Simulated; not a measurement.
**SiO2: a faulty run and its cure**

Someone meant to compute SiO2 with LDA, plane waves and PAW and wrote this input.

```yaml
crystal:
  lattice:
    - [-2.37405, 2.37405, 3.744]
    - [2.37405, -2.37405, 3.744]
    - [2.37405, 2.37405, -3.744]
  atoms:
    - { symbol: Si, position: [0.0, 0.0, 0.0] }
    - { symbol: Si, position: [0.75, 0.25, 0.5] }
    - { symbol: O, position: [0.99838, 0.625, 0.87338] }
    - { symbol: O, position: [0.375, 0.24838, 0.37338] }
    - { symbol: O, position: [0.75162, 0.125, 0.12662] }
    - { symbol: O, position: [0.875, 0.00162, 0.62662] }
basis:
  ecutwfc: 420
kpoints:
  mp_grid: { grid: [8, 8, 8] }
hamiltonian:
  xc: lda
scf:
  occupations: { method: fermi_dirac, width: 2.91 }
output:
  forces: true
  stress: true
  eigenvalues: true
```

Command:

```bash
dft run input.yaml --threads 1 --pin off --max-ram 2560MiB --backend cpu --events-out ev --progress --plain --runs-dir out
```

From the log (HF is the Harris–Foulkes energy, dr2 the density residual in eV):

```text
band count auto-derived: 79 (N_el = 32.0; filled up to band 16; 22 by the electrons, moments and atoms)
Pseudopotential: Si, paw, valence charge 4, recommended cutoff 420 eV (normal)
Pseudopotential: O, paw, valence charge 6, recommended cutoff 420 eV (normal)
Crystal: 6 atoms, lattice volume = 84.406 Å³
Basis set: ecut = 420 eV, 1637 PW (Γ)
Bands: 79, of which v1, the nominal top of the filled ones, is band 16 counted from 1 (15 counted from 0)
Symmetry: 8 space group operations
Space group: I-42d (ITA 122), of the structure as read, at distance tolerance 4.4e-5 Å
k-points: 59 of 512 (time reversal used)
PAW frozen core: Si, regenerated for the run's functional, and the local potential with it (the file was generated under x = pbe(κ = 0.804, μ = 0.2195), c = pbe(β = 0.0667))
PAW frozen core: O, regenerated for the run's functional, and the local potential with it (the file was generated under x = pbe(κ = 0.804, μ = 0.2195), c = pbe(β = 0.0667))
Initial density: superposition of atomic densities, corrected by the library's trained network
SCF iter   1: HF=-3459.837591 eV  Δρ=6.18e-2  dr2=3.44e0
SCF iter   2: HF=-3458.963288 eV  Δρ=2.13e-2  dr2=2.03e-1
SCF iter   3: HF=-3458.908342 eV  Δρ=5.50e-3  dr2=1.96e-2
SCF iter   4: HF=-3458.903168 eV  Δρ=7.57e-4  dr2=5.51e-4
SCF iter   5: HF=-3458.903045 eV  Δρ=1.14e-4  dr2=1.26e-5
SCF iter   6: HF=-3458.903043 eV  Δρ=1.33e-5  dr2=7.55e-8
SCF iter   7: F=-3458.903043 eV  HF=-3458.903043 eV  Δρ=1.24e-6  dr2=6.85e-10
SCF 1 converged in 7 iterations: F = -3458.903043 eV  dr2 = 6.85e-10
SCF converged after 7 iterations
Free energy (F): -3458.903043 eV
E sigma→0 (E₀):  -3438.668168 eV
Entropy (-TS):   -40.469749 eV (-6744.958 meV/atom)
Fermi energy:    4.420831 eV
--- Forces (eV/Å), atoms counted from 1 ---
  atom   1  Si     0.00000000    -0.00000000    -0.00000000
  atom   2  Si     0.00000000     0.00000000    -0.00000000
  atom   3  O     -0.00000000     1.95978926    -0.00000000
  atom   4  O      1.95978926    -0.00000000     0.00000000
  atom   5  O     -0.00000000    -1.95978926     0.00000000
  atom   6  O     -1.95978926    -0.00000000    -0.00000000
--- Stress (GPa, compression-positive) ---
       32.885808       0.000000       0.000000
        0.000000      32.885808       0.000000
        0.000000       0.000000      33.767446
  P = ⅓ Tr σ = 33.1797 GPa (331.797 kbar)
```

Task: The run finished without an error. What is wrong all the same?

Result: The fault is a smearing wider than the gap allows. The width is not small against the gap, so it moves electrons across it. The cure is a narrow smearing or fixed occupations.

The change to the input:

```diff
 scf:
-  occupations: { method: fermi_dirac, width: 2.91 }
+  occupations: { method: gaussian, width: 0.02 }
```

With the mended input the run converges and gives a gap on the mesh of 5.82 eV, a pressure of -2.94 GPa. The faulty run's energy lay 1.11 eV per atom higher.

Time of the mended run: 11 s on 1 thread of Intel(R) Xeon(R) Platinum 8375C CPU @ 2.90GHz (Ice Lake), on a shared host, peak memory 0.4 GiB.

This form isn't the usual stable structure of the compound.